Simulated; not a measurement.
Relaxed bulk PbI2, space group P6_3mc (No. 186):

```cif
data_structure
_symmetry_space_group_name_H-M 'P6_3mc'
_symmetry_Int_Tables_number 186
_cell_length_a 4.5573
_cell_length_b 4.5573
_cell_length_c 13.9873
_cell_angle_alpha 90.000
_cell_angle_beta 90.000
_cell_angle_gamma 120.000
_cell_volume 251.58
loop_
_atom_site_label
_atom_site_type_symbol
_atom_site_symmetry_multiplicity
_atom_site_Wyckoff_symbol
_atom_site_fract_x
_atom_site_fract_y
_atom_site_fract_z
_atom_site_occupancy
Pb1 Pb 2 b 0.33333 0.66667 0.99998 1
I1 I 2 b 0.33333 0.66667 0.36494 1
I2 I 2 a 0.00000 0.00000 0.63508 1
```

Miller indices refer to the conventional cell of P6_3mc (No. 186), a = 4.557 Å, b = 4.557 Å, c = 13.987 Å, α = 90.00°, β = 90.00°, γ = 120.00°. The bulk's gap is 2.19 eV.

The (001) slab of 12 planes, 24.8 Å thick with 15 Å of vacuum as cut; outer planes I (top) and I (bottom).

Theory: DFT PBE+D3(BJ), scalar-relativistic, plane waves, PAW. Plane waves to 420 eV, a k mesh through Γ of 6×6×1 on the computed 12-atom cell and Gaussian smearing (0.05 eV); no spin polarisation. A dipole correction removes the field between periodic images along c.

Results for the relaxed slab:

```yaml
Surface_energy_mean_of_both_faces: 0.10 J/m²
Gap_of_the_slab_on_the_mesh: 2.29 eV
```

Relaxation lowers the energy by 0.000 J/m² a face; the largest move is 0.024 Å.

| plane (bottom to top) | atoms | spacing to next, bulk (Å) | relaxed (Å) | change (%) |
| --- | --- | --- | --- | --- |
| 1 | I | 1.889 | 1.901 | +0.6 |
| 2 | Pb | 1.890 | 1.894 | +0.2 |
| 3 | I | 3.215 | 3.222 | +0.2 |
| 4 | I | 1.889 | 1.890 | +0.1 |
| 5 | Pb | 1.890 | 1.891 | 0.0 |
| 6 | I | 3.215 | 3.213 | -0.1 |
| 7 | I | 1.889 | 1.890 | +0.1 |
| 8 | Pb | 1.890 | 1.891 | +0.1 |
| 9 | I | 3.215 | 3.222 | +0.2 |
| 10 | I | 1.889 | 1.894 | +0.3 |
| 11 | Pb | 1.890 | 1.901 | +0.6 |
| 12 | I |  |  |  |

Slabs this thin can still miss converged surface energies by a few hundredths of a J/m² and work functions by about a tenth of an eV.

Spin-orbit coupling is left out, which matters for the bands of heavy elements.

γ = (E_slab − N·E_bulk)/2A = 0.234 eV / (2 × 17.99 Å²) = 6.5 meV/Å² = 0.10 J/m², with N = 12 atoms. The cut crosses no short bond: it runs through the gap between layers, which is why it costs little.

The (001) face of PbI2 is close to a bulk-truncated surface. Both outermost Pb–I spacings expand by only 0.6 %, the inner ones hardly change, and relaxation gains almost no energy. Cleavage between iodine planes leaves the Pb–I framework of each layer intact, so there are no dangling bonds to drive reconstruction or strong inward relaxation. The low surface energy reflects the weak cohesion between layers, though the total doesn't separate dispersion from electrostatics and residual iodine p overlap.

The slab gap of 2.29 eV lies slightly above the bulk value of 2.19 eV, which suggests weak confinement along the stacking direction. The band-edge states, Pb 6s–I 5p antibonding at the top of the valence band and mainly Pb 6p at the bottom of the conduction band, retain some coupling between layers, which the finite stack cuts short; a difference in k sampling could also contribute. There is no sign of a surface state narrowing the gap at the sampled k points. The single orientation doesn't establish the equilibrium crystal shape.

Wall-clock times, where recorded: PBE+D3(BJ) single point (2 runs, 6 to 12 atoms), 17 to 20 s each; PBE+D3(BJ) cell relaxation (6 atoms), 31 s; PBE+D3(BJ) relaxation (12 atoms), 35 s. They ran on 4 threads of Intel Xeon at 2.6 GHz (Ice Lake). Launch command: `dft run input.yaml --threads 4 --pin off --max-ram 10240MiB --backend cpu --events-out ev --progress --plain --runs-dir out`. The times give a sense of scale, and aren't a controlled comparison. The hosts were shared with other jobs. The program was a development build.
